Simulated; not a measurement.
A plane-wave DFT run (scalar-relativistic PAW potentials unless the input names others): input and command.

```yaml
crystal:
  lattice:
    - [0.0, 3.3096311549, 3.3096311549]
    - [3.3096311549, 0.0, 3.3096311549]
    - [3.3096311549, 3.3096311549, 0.0]
  atoms:
    - { symbol: Cd, position: [0.0, 0.0, 0.0] }
    - { symbol: Te, position: [0.75, 0.75, 0.75] }
basis:
  ecutwfc: 420
kpoints:
  mp_grid: { grid: [10, 9, 11] }
hamiltonian:
  xc: pbe
scf:
  occupations: { method: gaussian, width: 0.02 }
  max_iter: 100
output:
  forces: true
  eigenvalues: true
  stress: true
```

```bash
dft run input.yaml --threads 8 --pin off --max-ram 20480MiB --backend cpu --events-out ev --progress --plain --runs-dir out
```

Abridged log:
```
Warning: crystal.symmetry: narrowed to the stabiliser of the k-point mesh — unitary ops 24 → 1; excluded 23 operations that carry a point of the 10×9×11 mesh (shift [0, 0, 0]) off the mesh (the run samples exactly the mesh kpoints.mp_grid names, as under crystal.symmetry.detect: false, and its converged state has the mesh's symmetry, not the crystal's; ε∞, the Born charges and the force constants of a linear response (`dielectric:` by the response, `phonons.method: dfpt`) are averaged over those of the crystal's operations that the state keeps within a tolerance, where `mesh_tensors`, `unavera ...
Pseudopotentials: kind: paw
Pseudopotential: Cd, paw, valence charge 20, recommended cutoff 420 eV (normal)
Pseudopotential: Te, paw, valence charge 16, recommended cutoff 420 eV (normal)
Functional definition: PBE
Crystal: 2 atoms, lattice volume = 72.505 Å³
Basis set: ecut = 420 eV, 1411 PW (Γ), exchange–correlation on 64×64×64 points (8 copies of the dense FFT grid, shifted against one another)
Bands: 22, of which v1, the nominal top of the filled ones, is band 18 counted from 1 (17 counted from 0)
Symmetry: 1 space group operations
k-points: 496 of 990 (time reversal used)
Initial density: superposition of atomic densities (neutral atoms: chi_scale 0, normalization atom), corrected by the library's trained network
Initial wavefunctions: pseudopotential atomic-orbital guess
Functional: x = pbe(κ = 0.804, μ = 0.21951497), c = pbe(β = 0.06672455)
SCF iter   1: F=—  HF=-15235.340199 eV  |F-HF|=—  |Δ(HF+E_count)|=         —  Δρ=1.49e-3  dr2=4.13e-3  ethr=1.77e-3  ⟨swp⟩=6.2  Hψ=52159  notcnv=0
SCF iter   2: F=—  HF=-15235.339326 eV  |F-HF|=—  |Δ(HF+E_count)|=   8.73e-4  Δρ=5.51e-4  dr2=2.26e-4  ethr=1.15e-5  ⟨swp⟩=2.7  Hψ=21934  notcnv=0
SCF iter   3: F=—  HF=-15235.339386 eV  |F-HF|=—  |Δ(HF+E_count)|=   6.04e-5  Δρ=2.00e-4  dr2=3.08e-5  ethr=6.28e-7  ⟨swp⟩=3.0  Hψ=21117  notcnv=0
SCF iter   4: F=—  HF=-15235.339421 eV  |F-HF|=—  |Δ(HF+E_count)|=   3.46e-5  Δρ=8.98e-5  dr2=8.43e-6  ethr=8.55e-8  ⟨swp⟩=2.5  Hψ=17382  notcnv=0
SCF iter   5: F=—  HF=-15235.339436 eV  |F-HF|=—  |Δ(HF+E_count)|=   1.54e-5  Δρ=2.51e-5  dr2=5.52e-7  ethr=2.34e-8  ⟨swp⟩=2.0  Hψ=15376  notcnv=0
SCF iter   6: F=-15235.339438 eV  HF=-15235.339438 eV  |F-HF|=4.37e-8  |Δ(HF+E_count)|=   2.23e-6  Δρ=3.24e-6  dr2=9.42e-9  ethr=2.78e-10  ⟨swp⟩=7.0  Hψ=49968  notcnv=0
SCF 1 converged in 6 iterations: F = -15235.339438 eV  dr2 = 9.42e-9
SCF converged after 6 iterations
Free energy (F): -15235.339438 eV
Harris-Foulkes:  -15235.339438 eV  (|F-HF|=4.37e-8)
Internal energy: -15235.339438 eV  (E = F + TS)
E sigma→0 (E₀):  -15235.339438 eV
Fermi energy:    6.887783 eV
--- Forces (eV/Å), atoms counted from 1 ---
  atom   1  Cd     0.00003361     0.00006800     0.00002212
  atom   2  Te    -0.00003341    -0.00006775    -0.00002199
--- Stress (GPa, compression-positive) ---
       -0.015528      -0.000193       0.000812
       -0.000193      -0.016058       0.000171
        0.000812       0.000171      -0.015563
  P = ⅓ Tr σ = -0.0157 GPa (-0.157 kbar)
```

One setting here is unusual or wrong in general: a mesh that breaks the symmetry (kpoints.mp_grid.grid: [10, 10, 10] → [10, 9, 11]). For this cell it did little harm to the result: the run converged in 6 SCF iterations with an energy at zero smearing within 0.01 meV/atom of the reference's, pressure -0.02 GPa, largest force 0.000 eV/Å, gap on the mesh 0.58 eV. The program drops the symmetry operations that the mesh breaks, which leaves more k-points to solve, 496 here. A reference run on usual settings, whose relaxation ended at this geometry, converged, and the end of its own relaxation has pressure -0.02 GPa, largest force 0.000 eV/Å, gap on the mesh 0.58 eV.

It took 4.2 s on 8 threads of Intel(R) Xeon(R) 6975P-C (Granite Rapids), on a shared host, peak memory 1.1 GiB.